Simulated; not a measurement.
## Ti2Ag under changes of volume

One of the cells (17.095 Å³/atom); the others are scaled copies at fixed shape and fractional positions:

```
Ag Ti
1.0
    -1.47266    1.47266    5.91196
     1.47266   -1.47266    5.91196
     1.47266    1.47266   -5.91196
Ag Ti
1 2
Cartesian
  0.0000 0.0000 0.0000
  0.0000 0.0000 7.9399
  0.0000 0.0000 3.8840
```

The cell comes from a database or a generator and needn't be the stable form of this composition.

```yaml
Program: an electronic-structure code
Functional: r2SCAN
Potentials_or_basis: built-in PAW
Cutoff: "500 eV (not typed: the program's choice for these potentials)"
k_mesh: 13 × 13 × 13
Occupations: fermi-dirac, width 0.05 eV
Spin: no spin polarisation
```

```tsv
volume (Å³/atom)	energy over the lowest point (meV/atom)	pressure (GPa)	largest force (eV/Å)
16.070	25.79	8.6	0.159
16.412	10.93	5.4	0.114
16.753	?	?	?
17.095	0.00	-0.1	0.022
17.437	2.71	-2.4	0.024
17.779	10.14	-4.5	0.070
18.121	21.84	-6.4	0.116
```

Problem. What does the run at 16.753 Å³/atom give?

Solution. Energy over the lowest point 2.55 meV/atom; pressure 2.5 GPa; largest force 0.068 eV/Å.

Worked out: A Birch-Murnaghan fit of order 3 (a polynomial in V^(-2/3)) to the other rows has its minimum at 17.08 Å³/atom with B0 = V·E''(V) = 123 GPa and B' = 4.2 at fixed shape and positions, which overstates the stiffness. It gives 2.56 meV/atom at 16.753 Å³/atom, against the run's 2.55, and -dE/dV = 2.5 GPa, against 2.5.

Energies are extrapolated to zero smearing.

Caveats: the PAW data sets come from PBE, with cores solved anew for the run's functional, which leaves a small shift of forces and pressure.

Timing: 7 timed runs behind this (r2SCAN single point; inputs of 3 atoms) took 19 to 32 s of wall time each (median 23 s), on 2 threads of Arm Neoverse V1. Launch command: `dft run input.yaml --threads 2 --pin off --max-ram 5632MiB --backend cpu --events-out ev --progress --plain --runs-dir out`. The hosts were shared with other jobs. The program was a development build.
